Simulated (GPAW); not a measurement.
# Bi (P2/m) in GPAW: equation of state with r2SCAN

Aim: the equation of state of Bi with r2SCAN.

All numbers are computed with GPAW 26.7.0; they aren't measurements. Logs are shortened: lines on timing, memory, paths and dates and some standing lists are left out, and cuts for length are marked. The log counts tension as positive stress, the text compression.

## 1. The crystal as given

It takes space group P2/m (No. 10, monoclinic). Conventional cell: a = 3.238 Å, b = 3.222 Å, c = 6.444 Å, α = 90.00°, β = 90.72°, γ = 90.00°. Around Bi (site symmetry m) lie 6 Bi at 3.22 to 3.24 Å.

This isn't the form of Bi at room conditions, which is rhombohedral.

## 2. Equation of state, r2SCAN

The input, run.py:

```python
from ase import Atoms
from ase.eos import EquationOfState
from ase.io import Trajectory
from ase.units import GPa
from ase.parallel import parprint
from gpaw import GPAW, PW

atoms = Atoms(['Bi', 'Bi'],
              cell=[[3.238376246, 0.0, 0.0],
                    [0.0, 3.22164332, 0.0],
                    [-0.0804548793, 0.0, 6.4438887882]],
              scaled_positions=[[0.54424725, 0.0, 0.74957789],
                                [0.45575275, 0.0, 0.25042211]],
              pbc=True)

traj = Trajectory('eos.traj', 'w')
volumes, energies = [], []
for x in [0.94, 0.96, 0.98, 1.0, 1.02, 1.04, 1.06]:
    a = atoms.copy()
    a.set_cell(atoms.cell * x**(1 / 3), scale_atoms=True)
    calc = GPAW(mode=PW(600),
                xc='MGGA_X_R2SCAN+MGGA_C_R2SCAN',
                kpts={'size': (6, 6, 3), 'gamma': True},
                occupations={'name': 'fermi-dirac', 'width': 0.05},
                nbands=25,
                convergence={'density': 1e-05, 'energy': 1e-05},
                maxiter=150,
                txt=f'eos-{x:.2f}.txt')
    a.calc = calc
    energies.append(a.get_potential_energy(force_consistent=True))
    volumes.append(a.get_volume())
    p = -a.get_stress()[:3].mean() / GPa
    calc.write(f'eos-{x:.2f}.gpw')
    traj.write(a)
    parprint(f'{x:.2f} {volumes[-1]:10.4f} A^3 {energies[-1]:14.6f} eV {p:9.3f} GPa', flush=True)

v0, e0, B = EquationOfState(volumes, energies, eos='birchmurnaghan').fit()
parprint(f'V0 = {v0:.4f} A^3, E0 = {e0:.6f} eV, B0 = {B / GPa:.2f} GPa')
```

Potentials or basis: GPAW PAW data sets (gpaw-data 1.2.1), pw.

Started as:

```sh
OMP_NUM_THREADS=1 mpirun -n 4 gpaw python run.py
```

The program printed:

```text
__  _  _
 | _ |_)|_||  |
 |__||  | ||/\| - 26.7.0

Input parameters:
  mode=PW(ecut=600.0),
  convergence={'density': 1e-05, 'energy': 1e-05},
  kpts=MonkhorstPack(size=(6, 6, 3), gamma=True),
  maxiter=150,
  nbands=25,
  occupations=Occupations(name='fermi-dirac', width=0.05),
  xc=XC(name='MGGA_X_R2SCAN+MGGA_C_R2SCAN')

Diagonalizing LCAO Hamiltonian
Converting LCAO to pw mode

       Bi

       Bi

Atoms  # Å, Bohr magnetons
|   | symbol |        x |        y |        z |    initial magnetic moments |
|---|--------|----------|----------|----------|-----------------------------|
| 0 |     Bi | 1.667422 | 0.000000 | 4.731593 | ( 0.0000,  0.0000,  0.0000) |
| 1 |     Bi | 1.426034 | 0.000000 | 1.580750 | ( 0.0000,  0.0000,  0.0000) |

Unit cell  # Å
| periodic |         x |        y |        z |  lengths |    angles |
|----------|-----------|----------|----------|----------|-----------|
|      yes |  3.172268 | 0.000000 | 0.000000 | 3.172268 | 90.000000 |
|      yes |  0.000000 | 3.155877 | 0.000000 | 3.155877 | 90.715327 |
|      yes | -0.078812 | 0.000000 | 6.312344 | 6.312836 | 90.000000 |

Number of symmetries: 4
Symmetry operations  # r_c * U_cc + t_c -> r_c
|   | kind |            matrix            |
|---|------|------------------------------|
| 0 |  E   |  1, 0, 0,  0, 1, 0,  0, 0, 1 |
| 1 |  σ   |  1, 0, 0,  0,-1, 0,  0, 0, 1 |
| 2 |  C2  | -1, 0, 0,  0, 1, 0,  0, 0,-1 |
| 3 |  i   | -1, 0, 0,  0,-1, 0,  0, 0,-1 |

BZ-sampling:
  Number of BZ points: 108
  Number of IBZ points: 40

  Monkhorst-Pack size: [6, 6, 3]
  Monkhorst-Pack shift: [0.08333333333333333, 0.08333333333333333, 0.0]

K-points  # in reciprocal-cell coordinates
|     |                                coordinates |     weight |
|-----|--------------------------------------------|------------|
|   0 | (  0.00000000,   0.00000000,   0.00000000) | 0.00925926 |
|   1 | (  0.00000000,   0.00000000,   0.33333333) | 0.01851852 |
|   2 | (  0.00000000,   0.16666667,   0.00000000) | 0.01851852 |
|   3 | (  0.00000000,   0.16666667,   0.33333333) | 0.03703704 |
|   4 | (  0.00000000,   0.33333333,   0.00000000) | 0.01851852 |
|   5 | (  0.00000000,   0.33333333,   0.33333333) | 0.03703704 |
|   6 | (  0.00000000,   0.50000000,   0.00000000) | 0.00925926 |
|   7 | (  0.00000000,   0.50000000,   0.33333333) | 0.01851852 |
|   8 | (  0.16666667,   0.00000000,  -0.33333333) | 0.01851852 |
|   9 | (  0.16666667,   0.00000000,   0.00000000) | 0.01851852 |
| ... |                                            |            |
|  39 | (  0.50000000,   0.50000000,   0.33333333) | 0.01851852 |

Plane wave coefficients: 2129
Cutoff: 600.0 eV

Spin-components: 1 (collinear spins)
Bands:           25
Projectors:      12
Spin-degeneracy: 2
Datatype:        complex128

Parallelization:
  kpt:    4
  domain: 1
  band:   1

Density:
  Valence electrons: 30.0
  Components: 1
  Grid points: [18 18 36]
  Charge: 0.0  # |e|

Potential:
  Grid points: [18 18 36]

species:
  Bi:
    name:    Bismuth
    Z:       83.0
    valence: 15
    core:    68
    charge:  0.0  # [|e|]
    compensation charges:
      type: gauss
      rc: 0.38  # [Å]
      lmax: 2
    cutoffs:
      filter: 2.23  # [Å]
      core: 2.33  # [Å]
    projectors
    | kind |    occ | energy [eV] | rcut [Å] |
    |------|--------|-------------|----------|
    |   6s |  2.000 |     -14.385 |    1.286 |
    |   6p |  3.000 |      -4.580 |    1.275 |
    |   5d | 10.000 |     -27.119 |    1.349 |
    |    s |        |      12.827 |    1.286 |
    |    p |        |      22.631 |    1.275 |
    |    d |        |       0.093 |    1.349 |

    Using partial waves for Bi as LCAO basis

Reference energy: -1169696.765905  # eV

eigensolver:
  PPCG
  Converge bands: occupied
  niter=2

density mixing:
  MSR1-Mixer
  Pratt-step length: 0.05
  Maximum mixing coefficient: 0.75
  Old densities: 10
  SVD Regularization: 0.005
  Good broyden scale: 1.0
  Trust region scale: 1.0
  Backstep threshold: 4.0
  History deletion threshold: 6.0
  Fourier metric: weight=20.0, sigma=0.015

occupation numbers:
  Fermi-Dirac:
    width: 0.0500  # eV

poisson solver:
  ecut: 4800.0  # eV

xc functional:
  name: MGGA_X_R2SCAN+MGGA_C_R2SCAN with 2 nearest neighbor stencil

convergence criteria:
- Maximum integral of absolute [dens]ity change: 1e-05 electrons / valence electron
- Maximum [total energy] change in last 3 cyles: 1e-05 eV / valence electron
- Maximum integral of absolute [eigenst]ate change: 4e-08 eV^2 / valence electron
maximum number of iterations: 150

SCF iterations
|iter     | |      energy | eigst |  dens |
|---------|-|-------------|-------|-------|
|iter:   1| |  -48.367829 | -0.22 |       |
|iter:   2| |  -43.354046 | -2.10 | -1.77 |
|iter:   3| |  -43.392777 | -2.49 | -1.77 |
|iter:   4| |  -43.421193 | -2.78 | -1.97 |
|iter:   5| |  -43.410064 | -3.79 | -1.99 |
|iter:   6| |  -43.405377 | -4.05 | -2.20 |
|iter:   7| |  -43.405231 | -4.69 | -2.64 |
|iter:   8| |  -43.405224c| -5.84 | -3.14 |
|iter:   9| |  -43.405219c| -6.57 | -3.51 |
|iter:  10| |  -43.405218c| -6.55 | -3.78 |
|iter:  11| |  -43.405218c| -7.55c| -4.26 |
|iter:  12| |  -43.405218c| -8.28c| -5.57c|

Converged in 12 steps
Energy contributions relative to reference atoms: (reference = -1169696.765905)

Energy contributions:
  Kinetic:          45.673954
  Coulomb:         -41.547290
  Zero:             -2.687627
  External:          0.000000
  Xc:              -44.842648
  Entropy:          -0.003213
  Spinorbit:         0.000000
  ----------------------------
  Free energy:     -43.406824
  Extrapolated:    -43.405218

dipole moment: (0.000001, -24.563677, 0.000003)  # |e|*Ang

Fermi level: 7.527
Eigenvalues  # (at kpt = [0.000, 0.000, 0.000])
| band index |      eig [eV] | occ [0-2] |
|------------|---------------|-----------|
|          0 |       -16.774 |     2.000 |
|        ... |               |           |
|          5 |       -16.412 |     2.000 |
|          6 |       -16.329 |     2.000 |
|          7 |       -16.318 |     2.000 |
|          8 |       -16.316 |     2.000 |
|          9 |       -16.309 |     2.000 |
|         10 |        -6.933 |     2.000 |
[... 8 lines left out ...]
|         19 |        15.766 |     0.000 |
|         20 |        15.946 |     0.000 |
|        ... |               |           |
|         24 |        18.787 |     0.000 |

No gap
No difference between direct/indirect transitions

Stress tensor  # eV/Ang^3
|         x |         y |         z |
|-----------|-----------|-----------|
| -0.033682 |  0.000000 | -0.000973 |
|  0.000000 | -0.039806 |  0.000000 |
| -0.000973 |  0.000000 | -0.036804 |

# Writing to eos-0.94.gpw (mode='')
```

It took 2.9 min on 4 MPI ranks of Arm Neoverse V2, shared host; peak memory 0.81 GiB.

Results:

```yaml
Equilibrium_volume: "34.61 Å³/atom (rough: see the caveat)"
Bulk_modulus_at_fixed_shape_and_positions: 52 GPa (rough)
```

Energy against volume, from the lowest point:
```tsv
volume (Å³/atom)	energy (meV/atom)
31.597	50.50
32.270	29.08
32.942	13.91
33.614	4.44
34.286	0.00
34.959	0.04
35.631	4.08
```

Caveat: the cell was scaled at fixed shape and fractional positions, which overstates the stiffness of a crystal with free parameters, most of all of layers and chains; the PAW data sets were made with another functional, which shifts forces and pressure a little; spin-orbit coupling is left out, which moves the levels of the heavy elements.
